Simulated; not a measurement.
# SrC2: what symmetry allows forces and stress to be

```
Sr C
1.0
     2.42469    1.39989    2.25638
    -2.42469    1.39989    2.25638
     0.00000   -2.79979    2.25638
Sr C
1 2
Cartesian
  0.0000 0.0000 0.0382
  0.0000 0.0000 3.9712
  0.0000 0.0000 2.7598
```

Method: DFT PBE, scalar-relativistic, plane waves, PAW.

Cutoff 420 eV; k points 9×9×9 on the computed 3-atom cell (Γ-centred); Gaussian smearing, width 0.02 eV; no spin polarisation.

This distorted cell has space group R3m, with 6 operations.

Question: Without a calculation: in which directions can each atom feel a force?

Answer: A force must be left unchanged by every operation that keeps its atom in place, so it lies in the space that those operations leave fixed. Atoms that the group maps onto each other feel forces of one size.
```tsv
atom	site symmetry	operations at the site	equivalent to atom	allowed force (Cartesian)
Sr1	3m	6	1	along (0.00, 0.00, 1.00)
C2	3m	6	2	along (0.00, 0.00, 1.00)
C3	3m	6	3	along (0.00, 0.00, 1.00)
```

That leaves 3 independent force components of 9, tied by 1 condition that the forces sum to zero, so 2 remain. A relaxation in this cell that keeps the symmetry moves the atoms in these directions alone.

Question: And the stress tensor?

Answer: It must be invariant under the point group, which leaves 2 independent components: yz, xz, xy vanish; xx = yy.

Question: Do the computed values obey this?

Answer: Yes. Forces (eV/Å):
```
Sr1  0.000  0.000 -0.222
C2   0.000  0.000  4.374
C3   0.000  0.000 -4.153
```

Stress (GPa, compression positive, xx yy zz yz xz xy): 4.90 4.90 24.28 0.00 0.00 0.00. The program imposes the same operations on density, forces and stress, so this confirms the analysis and is no independent test of the calculation.

Run time: the PBE single point behind this (3 atoms in its input) took 5 s of wall time on one thread (processor not recorded). Launch command: `dft run input.yaml --threads 1 --pin off --max-ram 1331MiB --backend cpu --events-out ev --progress --plain --runs-dir out`. The program was a development build.
